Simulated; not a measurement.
Runs of the program on PbClF (Matlockite). It takes space group P4/nmm (No. 129, tetragonal). Conventional cell: a = 4.106 Å, b = 4.106 Å, c = 7.230 Å, α = 90.00°, β = 90.00°, γ = 90.00°. Pb (site symmetry 4mm) is surrounded by 4 F at 2.51 Å. Cl (site symmetry 4mm) is surrounded by 5 Pb at 3.10 to 3.25 Å and 4 F at 3.26 Å. F (site symmetry -4m2) is surrounded by 4 Pb at 2.51 Å.

| task | level | cell | k mesh | cutoff (eV) | smearing | points for each segment of the path | gap on the mesh (eV) | pressure (GPa) | relaxed volume (Å³/atom) | largest force (eV/Å) |
| --- | --- | --- | --- | --- | --- | --- | --- | --- | --- | --- |
| band structure | PBEsol | as given | 7 × 7 × 4 | 420 | fermi-dirac 0.05 eV | 14 | 3.22 | -0.7 | - | 0.36 |
| band structure | r2SCAN | as given | 7 × 7 × 4 | 500 | fermi-dirac 0.05 eV | 14 | 3.82 | 0.7 | - | 0.33 |
| Born charges and dielectric tensor | PBE | as given | 6 × 6 × 4 | 420 | fixed | - | (a) | - | - | - |
| relaxation of cell and atoms | LDA | relaxed | 7 × 7 × 4 | 420 | fermi-dirac 0.05 eV | - | 3.22 | 0.0 | (c) | - |
| relaxation of cell and atoms | PBEsol | relaxed | 7 × 7 × 4 | 420 | fermi-dirac 0.05 eV | - | 3.35 | 0.0 | (b) | - |

Alike in all rows: potentials or basis built-in PAW; no spin polarisation.

Fill in the values left out.

(a) 3.37; (b) 19.84; (c) 18.99.

Caveats: spin-orbit coupling is left out, which as a rule narrows the gap of such compounds by several tenths of an eV; the PAW data sets come from PBE, with cores solved anew for the run's functional, which leaves a small shift of forces and pressure (some runs); odd divisions of the mesh miss points on the zone boundary, where band edges often lie, so the gap on the mesh can be too wide (some runs); the plane-wave basis is chosen anew once the cell has moved, so the energies of steps on either side of that aren't comparable (some runs).

A k mesh can miss the band edges, and the runs leave out spin-orbit coupling on Pb.

Cost: 5 timed runs behind this (inputs of 6 atoms) took 30 s to 3.2 min of wall time each (median 93 s), on 2 threads of Intel Xeon at 2.5 GHz (Skylake/Cascade Lake). Of these: PBEsol band structure, 30 s; r2SCAN band structure, 70 s; PBEsol cell relaxation, 93 s; LDA cell relaxation, 1.8 min. Launch command: `dft run input.yaml --threads 2 --pin off --max-ram 5632MiB --backend cpu --events-out ev --progress --plain --runs-dir out`. The times give a sense of scale, and aren't a controlled comparison. The hosts were shared, and the program was a development build.
